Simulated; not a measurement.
## P: the effect of functional

Slab: P, a slab with vacuum.

```
P
1.0
     3.30547    0.00000    0.00000
     0.00000   35.08788    0.00000
     0.00000    0.00000    4.66276
P
4
Cartesian
  1.6527 34.0444 4.2331
  1.6527 1.0435 0.4297
  0.0000 1.0435 1.9017
  0.0000 34.0444 2.7611
```

The slab is cut from a database's or a generator's crystal, which needn't be the stable form of the element.

The cell isn't the ideal one: volume scaled by 1.02.

Alike in all runs:

```yaml
Program: an electronic-structure code
Task: single point
Potentials_or_basis: all-electron LAPW, scalar-relativistic
Basis_error_allowed: 0.002 eV/atom
k_mesh: 8 × 1 × 6
Occupations: fermi-dirac, width 0.05 eV
Spin: no spin polarisation
```

Problem. One run gave: gap on the mesh 1.12 eV; largest force 0.07 eV/Å. Which functional did it use?
A. PBEsol
B. r2SCAN
C. LDA

Solution. B.

```tsv
functional	cutoff	gap on the mesh (eV)	largest force (eV/Å)
LDA	220 eV (chosen from the basis error)	0.86	0.17
PBEsol	219 eV (chosen from the basis error)	0.90	0.17
r2SCAN	219 eV (chosen from the basis error)	1.12	0.07
```

A k mesh can miss the band edges.

Wall times with 4 atoms in the input: LDA single point, 23 s on 2 threads of Arm Neoverse V2; r2SCAN single point, 26 s on 2 threads of Arm Neoverse V2; PBEsol single point, 28 s on 2 threads of Arm Neoverse V1. Each time covers all that its run computed. The hosts were shared with other jobs. The program was a development build.
